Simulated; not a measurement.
Wanted: the native input for a run.

```
Task                : projected density of states
Functional          : LDA
Potentials or basis : built-in PAW
Cutoff              : 420 eV (not typed: the program's choice for these potentials)
k mesh              : 9 × 9 × 9
Occupations         : gaussian, width 0.15 eV
Spin                : spin-orbit coupling, no magnetisation
Hubbard terms       : Ru d U = 3 eV
Hubbard projectors  : all-electron-ortho-atomic
Double counting     : fll (the default)
```

Crystal: SiRu.

```xyz
2
Lattice="2.9161 0.0000 0.0000 0.0000 2.9161 0.0000 0.0000 0.0000 2.9161" Properties=species:S:1:pos:R:3 pbc="T T T"
Ru    0.0000    0.0000    0.0000
Si    1.4581    1.4581    1.4581
```

The cell comes from a database or a generator and needn't be the stable form of this composition.

These files were run (other wordings do the same):

input.yaml

```yaml
crystal:
  lattice: { a: 2.91612407, b: 2.91612407, c: 2.91612407, alpha: 90.0, beta: 90.0, gamma: 90.0 }
  space_group: 221
  reduce_to_primitive: true
  atoms:
    - { symbol: Ru, wyckoff: "1a", position: [0.0, 0.0, 0.0] }
    - { symbol: Si, wyckoff: "1b", position: [0.5, 0.5, 0.5] }
hamiltonian:
  xc: lda
  pseudopotentials: { kind: paw_fr }
  hubbard:
    sites: [{ species: Ru, l: d, u_eff: 3.0 }]
    projectors: all-electron-ortho-atomic
magnetization:
  noncollinear: true
  spin_orbit: true
kpoints:
  mp_grid: { grid: [9, 9, 9] }
scf:
  occupations: { method: gaussian, width: 0.15 }
  n_extra_bands: 6
output:
  forces: true
  stress: true
  eigenvalues: true
  dos: { projected: true, de: 0.05, nscf_kmesh: { grid: [14, 14, 14] } }
```

Potentials or basis: built-in PAW.

The run is started by

```console
$ dft run input.yaml --threads 1 --pin off --max-ram 2560MiB --backend cpu --events-out ev --progress --plain --runs-dir out
```

It gave:

| Property | Result |
| --- | --- |
| Pressure | -8.7 GPa |
| Band gap on the k mesh | none (metal or under the smearing width) |
| Density of states at the Fermi level | 0.19 states/eV per cell |

Caveat: U without spin polarisation on a metal has little footing; the PAW data sets come from PBE, with cores solved anew for the run's functional, which leaves a small shift of forces and pressure; the U is typed as a test and isn't derived for this compound.

It took 18 s on 1 thread of Arm Neoverse V2, with other jobs on the host, peak memory 0.42 GiB.
